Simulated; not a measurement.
**Mo2N: a short molecular-dynamics run**

Aim: set Mo2N (a database structure, 6 atoms, not relaxed) in motion for 30 steps of 1 fs at constant energy, with velocities drawn for 900 K, and see how temperature, energy and positions respond.

Program: an electronic-structure code. Level of theory: DFT PBE, plane waves, PAW, scalar-relativistic, no spin polarisation. These are calculated values, not measurements.

## Step 1: The structure to begin with

The cell holds 6 atoms (Mo4N2): a = 4.267 Å, b = 4.267 Å, c = 5.061 Å, α = 65.07°, β = 65.07°, γ = 90.00°.

Coordinates:

```
CELL_PARAMETERS angstrom
0.00000 4.26680 0.00000
4.26680 0.00000 0.00000
2.13340 2.13340 -4.06362
ATOMIC_POSITIONS crystal
Mo 0.25800 0.25800 0.48400
Mo 0.00800 0.50800 0.98400
Mo 0.49200 0.99200 0.01600
Mo 0.74200 0.74200 0.51600
N 0.00000 0.00000 0.00000
N 0.75000 0.25000 0.50000
```

## Step 2: The run

input.yaml reads:

```yaml
crystal:
  lattice:
    - [0.0, 4.266804, 0.0]
    - [4.266804, 0.0, 0.0]
    - [2.133402, 2.133402, -4.063623]
  atoms:
    - { symbol: Mo, position: [0.258, 0.258, 0.484] }
    - { symbol: Mo, position: [0.008, 0.508, 0.984] }
    - { symbol: Mo, position: [0.492, 0.992, 0.016] }
    - { symbol: Mo, position: [0.742, 0.742, 0.516] }
    - { symbol: "N", position: [0.0, 0.0, 0.0] }
    - { symbol: "N", position: [0.75, 0.25, 0.5] }
kpoints:
  mp_grid: { grid: [4, 4, 4] }
magnetization:
  spin_polarized: false
scf:
  occupations: { method: fermi_dirac, width: 0.1 }
hamiltonian:
  pseudopotentials: { kind: paw }
  xc: pbe
basis:
  ecutwfc: 420
md:
  timestep: 1.0
  n_steps: 30
  ensemble: nve
  temperature: 900.0
  initial_velocities: maxwell_boltzmann
  seed: 988996
```

The run is started by

```
$ dft run input.yaml --threads 2 --pin off --max-ram 2560MiB --backend cpu --events-out ev --progress --plain --runs-dir out
```

Before running it: what results should come out? Wanted: temperature, first and last step; temperature, second half; potential energy, second half; largest change of the total energy; mean square displacement, second half.

**Answer**, as computed:

```
                             quantity                          value
                               length               30 steps of 1 fs
     temperature, first and last step                  900 and 584 K
             temperature, second half  mean 610 K, from 584 to 650 K
        potential energy, second half    +31 meV/atom from the start
   largest change of the total energy                  0.04 meV/atom
mean square displacement, second half           N 0.032, Mo 0.009 Å²
```

The temperature starts at 900 K and averages 610 K in the second half, where it still falls, from 650 to 584 K. The total energy strays from its start by at most 0.04 meV/atom, under 0.1 % of the mean kinetic energy, which is good for a step of 1 fs. No atom gets farther than 0.21 Å from its start, with the drift of the whole removed, against a typical distance of 2.1 Å between sites at the start. 30 fs on 6 atoms is far too short and small for converged averages.

Timing: the run behind this (6 atoms in its input) needed 83 s of wall time on 2 threads of Arm Neoverse V1, with a peak memory of 0.41 GiB. The host was shared with other jobs. The program was a development build.
